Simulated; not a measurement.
Runs of the program on Zn. Symmetry: P6_3/mmc, No. 194, hexagonal system. Conventional cell: a = 2.670 Å, b = 2.670 Å, c = 4.966 Å, α = 90.00°, β = 90.00°, γ = 120.00°. Zn (site symmetry -6m2) is surrounded by 12 Zn at 2.67 to 2.92 Å.

| task | level | potentials or basis | spin | cell | k mesh | cutoff (eV) | smearing | driver | points for each segment of the path | mesh quality | gap on the mesh (eV) | pressure (GPa) | relaxed volume (Å³/atom) |
| --- | --- | --- | --- | --- | --- | --- | --- | --- | --- | --- | --- | --- | --- |
| atomic charges | rPW86-PBE+D4 | built-in PAW earlier set | collinear, ferrimagnetic start | as given | 11 × 11 × 6 | 660 | tetrahedron | chain | - | not flagged | none | (b) | - |
| single point | PBE | built-in PAW | off | as given | 11 × 11 × 6 | 420 | gaussian 0.05 eV | - | - | not flagged | none | -0.7 | - |
| relaxation of cell and atoms | HSE03 | built-in PAW | off | relaxed | 6 × 6 × 3 | 420 | fermi-dirac 0.05 eV | - | - | coarse | none | - | 15.42 |
| single point | PBEsol0 | built-in PAW | off | as given | 6 × 6 × 3 | 420 | fermi-dirac 0.05 eV | - | - | coarse | none | - | - |
| relaxation of cell and atoms | HF | built-in PAW | off | relaxed | 6 × 6 × 3 | 420 | fermi-dirac 0.05 eV | - | - | coarse | none | - | 18.30 |
| relaxation of cell and atoms | B3LYP | built-in PAW | off | relaxed | 6 × 6 × 3 | 420 | fermi-dirac 0.05 eV | - | - | coarse | none | - | 16.31 |
| relaxation of cell and atoms | PBE0 | built-in PAW | off | relaxed | 6 × 6 × 3 | 420 | fermi-dirac 0.05 eV | - | - | coarse | none | - | (a) |
| single point | HISS | SPMS NC | off | as given | 7 × 7 × 4 | 816 | gaussian 0.05 eV | - | - | coarse | none | - | - |
| band structure | LDA | built-in PAW | off | as given | 7 × 7 × 3 | 420 | fermi-dirac 0.05 eV | - | 14 | coarse | none | -9.3 | - |
| electron localisation function | PBE0+D3(BJ) | built-in PAW polarizable | off | as given | 7 × 7 × 4 | 420 | fermi-dirac 0.05 eV | - | - | coarse | none | - | - |
| single point | PBE | built-in PAW | off | as given | 11 × 11 × 6 | 420 | fermi-dirac 0.05 eV | - | - | not flagged | none | -0.7 | - |

Task: Fill in the values left out.

Result: (a) 15.26; (b) -0.2.

Caveats: some runs use coarse meshes; the PAW data sets come from PBE, with cores solved anew for the run's functional, which leaves a small shift of forces and pressure (some runs); the potentials were made for another functional, which shifts forces and pressure (some runs); the plane-wave basis is chosen anew once the cell has moved, so the energies of steps on either side of that aren't comparable (some runs); pairwise dispersion overbinds metals, which lowers pressure and volume (some runs); the volume moved by over 15 % (some runs); the volume moved by +19 % from the deposited cell, more than functionals usually miss (some runs).

A k mesh can miss the band edges.

A gap of «none» marks a metal or a gap under the smearing width.

Not every run made on this cell is shown here.

Time and hardware: 11 timed runs behind this (inputs of 2 atoms) took 1.5 to 67 s of wall time each (median 29 s), on 1 to 2 threads of various AMD EPYC, Arm Neoverse and Intel Xeon processors, plus one NVIDIA H100 GPU for 2 of the runs. For example: LDA band structure, 1.5 s on 2 threads; PBE single point (2 runs), 1.5 to 1.9 s each on one thread; B3LYP cell relaxation, 36 s on one NVIDIA H100 GPU, with 2 threads; HSE03 cell relaxation, 39 s on 2 threads; HISS single point, 50 s on one thread; HF cell relaxation, 67 s on one NVIDIA H100 GPU, with 2 threads. The times give a sense of scale, and aren't a controlled comparison. The hosts were shared with other jobs. The program was a development build.
